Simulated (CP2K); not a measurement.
# HfS2 (P-3m1) in CP2K: notebook, part 3 of 3

CP2K 2026.2. The steps go on from the part before.

## (7) Comparison with measurements

Step 3. Measured gap of HfS2: 1.96 eV (indirect; quoted in “Stress-Tuned Optical Transitions in Layered 1T-MX2 (M= Hf, Zr, Sn; X= S, Se) Crystals”, 2022, arxiv:2210.12074). This calculation gives 1.30 eV (-0.66 eV). Spin-orbit coupling on Hf is left out. The value is that of PBE in an atomic basis (GTH_POTENTIALS Hf GTH-PBE-q12, S GTH-PBE-q6; DZVP-MOLOPT-SR-GTH basis), whose error adds to the functional's,, without temperature or zero-point motion. Semilocal functionals fall short of measured gaps as a rule. The cell is a database's relaxed one, not the measured one, which moves gaps too.

Step 4. Measured gap of HfS2: 1.96 eV (indirect; quoted in “Stress-Tuned Optical Transitions in Layered 1T-MX2 (M= Hf, Zr, Sn; X= S, Se) Crystals”, 2022, arxiv:2210.12074). This calculation gives 1.24 eV (-0.72 eV). Spin-orbit coupling on Hf is left out. The value is that of PBE in an atomic basis (POTENTIAL_UZH Hf GTH-PBE-q12, S GTH-PBE-q6; DZVP-MOLOPT-PBE-GTH basis), whose error adds to the functional's,, without temperature or zero-point motion. Semilocal functionals fall short of measured gaps as a rule. The cell is a database's relaxed one, not the measured one, which moves gaps too.

Step 5. Measured gap of HfS2: 1.96 eV (indirect; quoted in “Stress-Tuned Optical Transitions in Layered 1T-MX2 (M= Hf, Zr, Sn; X= S, Se) Crystals”, 2022, arxiv:2210.12074). This calculation gives 1.29 eV (-0.67 eV). Spin-orbit coupling on Hf is left out. The value is that of PBE in an atomic basis (POTENTIAL_UZH Hf GTH-PBE-q12, S GTH-PBE-q6; ccGRB-D basis), whose error adds to the functional's,, without temperature or zero-point motion. Semilocal functionals fall short of measured gaps as a rule. The cell is a database's relaxed one, not the measured one, which moves gaps too.

The command was `OMP_NUM_THREADS=1 cp2k.psmp -i hfs2_bands.inp -o hfs2_bands.out`.
